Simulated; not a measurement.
Y in place of La: LaPt2 and YPt2

Level of theory: DFT PBE, scalar-relativistic, plane waves, PAW. All cells share a 420 eV cutoff and Γ-centred k meshes spaced at most about 0.3 Å⁻¹ (about 0.25 or finer for metals, 2π included). No spin polarisation.

Energies over the elements count from the elements' standard structures at the same level, with no fitted energy shifts.

LaPt2 in the cubic Laves (C15) type (Fd-3m (No. 227); COD) has a = 7.862 Å, 20.25 Å³/atom, shortest distance 2.78 Å (Pt–Pt), formation energy -1.07 eV/atom, no gap on its mesh:

```cif
data_structure
_symmetry_space_group_name_H-M 'Fd-3m:1'
_symmetry_Int_Tables_number 227
_cell_length_a 7.8616
_cell_length_b 7.8616
_cell_length_c 7.8616
_cell_angle_alpha 90.000
_cell_angle_beta 90.000
_cell_angle_gamma 90.000
_cell_volume 485.89
loop_
_atom_site_label
_atom_site_type_symbol
_atom_site_symmetry_multiplicity
_atom_site_Wyckoff_symbol
_atom_site_fract_x
_atom_site_fract_y
_atom_site_fract_z
_atom_site_occupancy
La1 La 8 b 0.00000 0.00000 0.50000 1
Pt1 Pt 16 c 0.12500 0.12500 0.12500 1
```

Q: Predict cell, gap and energy of YPt2 in the same type.

A: YPt2 (COD) has a = 7.695 Å, 18.98 Å³/atom, shortest distance 2.72 Å (Pt–Pt), formation energy -1.09 eV/atom, no gap on its mesh. The volume per atom changes by -6.2 % and the formation energy by -0.02 eV/atom (from unrounded values). The covalent radius goes from 2.07 Å (La) to 1.90 Å (Y), a change of -0.17 Å, and the nearest contact of that site goes from 3.26 Å (La–Pt) to 3.19 Å (Y–Pt); the electronegativity goes from 1.10 to 1.22.

```
CELL_PARAMETERS angstrom
0.00000 3.84746 3.84746
3.84746 0.00000 3.84746
3.84746 3.84746 0.00000
ATOMIC_POSITIONS crystal
Y 0.00000 0.00000 0.00000
Y 0.25000 0.25000 0.25000
Pt 0.12500 0.62500 0.62500
Pt 0.62500 0.62500 0.62500
Pt 0.62500 0.62500 0.12500
Pt 0.62500 0.12500 0.62500
```

Spin–orbit coupling, which can matter for Pt, is left out. A negative formation energy doesn't yet make a cell stable against other compositions.
